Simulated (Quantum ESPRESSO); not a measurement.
CsI, 2 atoms in the cell. The typed cell holds 2 atoms: a = 5.322 Å, b = 5.610 Å, c = 5.763 Å, α = 58.09°, β = 59.79°, γ = 59.41°. The cell comes from a database or a generator and needn't be the stable form of this composition.

```yaml
Program: Quantum ESPRESSO 7.5
Task: single point
Functional: PBE
Potentials_or_basis: SSSP 1.3 efficiency PBE
Cutoff: 748 eV
Density_cutoff: 5987 eV
k_mesh: 6 × 6 × 6
Occupations: fermi-dirac, width 0.05 eV
Spin: no spin polarisation
Mixing_beta: 0.5
Most_SCF_iterations: 120
SCF_threshold: 4e-10 Ry
```

Potentials or basis: SSSP 1.3 efficiency PBE.

The run is started by

```sh
$ OMP_NUM_THREADS=1 pw.x -in pw.in > pw.out
```

Hardware: 1 thread of AMD EPYC 7R43 64-Core Processor (Zen 3) (shared host).

Task: Estimate the wall time of this run.

Result: Run time: 110 s on 1 thread of AMD EPYC 7R43 64-Core Processor (Zen 3), on a shared host, peak memory 0.6 GiB. Counts: scf iterations 9, k pools 1, bands 14, k points 112, g dense 125269.
